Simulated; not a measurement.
## FeBiO3: magnetovolume behaviour

These are results of DFT PBE, scalar-relativistic, plane waves, PAW, not measurements.

```cif
data_structure
_symmetry_space_group_name_H-M 'P 1'
_symmetry_Int_Tables_number 1
_cell_length_a 3.9520
_cell_length_b 3.9520
_cell_length_c 3.9520
_cell_angle_alpha 89.600
_cell_angle_beta 89.600
_cell_angle_gamma 89.600
_cell_volume 61.72
loop_
_atom_site_label
_atom_site_type_symbol
_atom_site_fract_x
_atom_site_fract_y
_atom_site_fract_z
_atom_site_occupancy
Fe1 Fe 0.50000 0.50000 0.50000 1
Bi1 Bi 0.00000 0.00000 0.00000 1
O1 O 0.00000 0.50000 0.50000 1
O2 O 0.50000 0.00000 0.50000 1
O3 O 0.50000 0.50000 0.00000 1
```

```json
{
  "plane-wave cutoff": "420 eV",
  "Γ-centred k-mesh": "12×12×12",
  "occupation rule": "Gaussian smearing, 0.1 eV",
  "list of starting moments (μB, in atom order)": "4 0 0 0 0",
  "check for lower electronic states after the SCF": "off"
}
```

The cell is scaled evenly at fixed fractional positions, V₀ being the volume of the cell shown; start: ferromagnetic. The states are those that the runs reached from these starts; a lower one can exist. Energies are extrapolated to zero smearing.

Site moments are spin moments in atom-centred spheres that scale with the neighbour distance.

```csv
V/V₀,E above lowest (meV/atom),P (GPa),cell moment (μB),site moments (μB)
0.800,?,?,?,?
0.860,36.8,14.4,2.55,"Fe +2.12, O +0.06 (×3)"
0.920,0.0,2.2,3.02,"Fe +2.51, O +0.08 (×3)"
0.960,?,?,?,?
1.000,27.4,-9.6,3.32,"Fe +2.80, O +0.09 (×3)"
1.040,62.7,-13.3,3.56,"Fe +2.99, O +0.10 (×3)"
1.100,134.8,-17.7,3.82,"Fe +3.20, O +0.12 (×3)"
1.180,258.3,-21.8,4.06,"Fe +3.39, O +0.14 (×3)"
```

(1) Fill in the withheld rows.

Answers

(1) The withheld rows:

| V/V₀ | E above lowest (meV/atom) | P (GPa) | cell moment (μB) | site moments (μB) |
| --- | --- | --- | --- | --- |
| 0.800 | 146.1 | 34.0 | 2.33 | Fe +1.90, O +0.06 (×3) |
| 0.960 | 4.4 | -4.8 | 3.09 | Fe +2.60, O +0.08 (×3) |

Symmetry holds off the tilts and polar distortions that many cubic perovskites undergo.

Cost: 8 runs of about 11 core-minutes in all, on Arm Neoverse V1 (shared hosts).